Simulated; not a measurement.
AlCu: a sublattice moved along a line

These are results of an electronic-structure code, DFT PBEsol, scalar-relativistic, plane waves, PAW, not measurements. Cutoff 420 eV, Γ-centred 20×20×20 k-points, Gaussian smearing of 0.15 eV. No spin polarisation. Energies are free energies at this smearing, counted from the undisturbed cell; pressure is positive in compression.

Zero of the scan (relaxed at this level; it needn't be the usual structure):

```yaml
crystal:
  lattice:
    - [2.95600, 0.00000, 0.00000]
    - [0.00000, 2.95600, 0.00000]
    - [0.00000, 0.00000, 2.95600]
  atoms:
    - { symbol: Al, position: [0.00000, 0.00000, 0.00000] }
    - { symbol: Cu, position: [0.50000, 0.50000, 0.50000] }
```

Every Al atom is moved by x along the Cartesian unit vector (0.577, 0.577, 0.577); the cell and all other atoms stay fixed. The cell is metallic on the mesh throughout.

```
  x (Å)  ΔE (meV/cell) force along x on the moved atoms (eV/Å) pressure (GPa)
-0.2000           93.7                                     0.98             2.1
-0.1000           22.6                                     0.46             0.5
 0.0000            0.0                                     0.00             0.0
 0.0250            1.4                                    -0.11             0.0
 0.0500            5.6                                    -0.22             0.1
 0.0750           12.6                                    -0.34             0.3
 0.1250           35.5                                    -0.58             0.8
 0.1500              ?                                        ?             1.2
 0.1750           70.9                                        ?               ?
```

By symmetry 0.2000 repeats -0.2000, -0.1500 repeats 0.1500, 0.1000 repeats -0.1000, -0.0500 repeats 0.0500 in energy, with the opposite slope along the path.

Task: Give the withheld values.

Result: ΔE (meV/cell) at x (Å) = 0.1500: 51.6; force along x on the moved atoms (eV/Å) at x (Å) = 0.1500: -0.71; force along x on the moved atoms (eV/Å) at x (Å) = 0.1750: -0.84; pressure (GPa) at x (Å) = 0.1750: 1.6.

Timing: 8 of the runs behind this (PBEsol single point; inputs of 2 atoms) took 6.1 to 9.8 s of wall time each (median 7.2 s), on 1 to 2 threads of AMD EPYC (Zen 3) or AMD EPYC 9R45 (Zen 5). Launch command of the longest: `dft run input.yaml --threads 1 --pin off --max-ram 2560MiB --backend cpu --events-out ev --progress --plain --runs-dir out`. The hosts were shared, and the program was a development build.
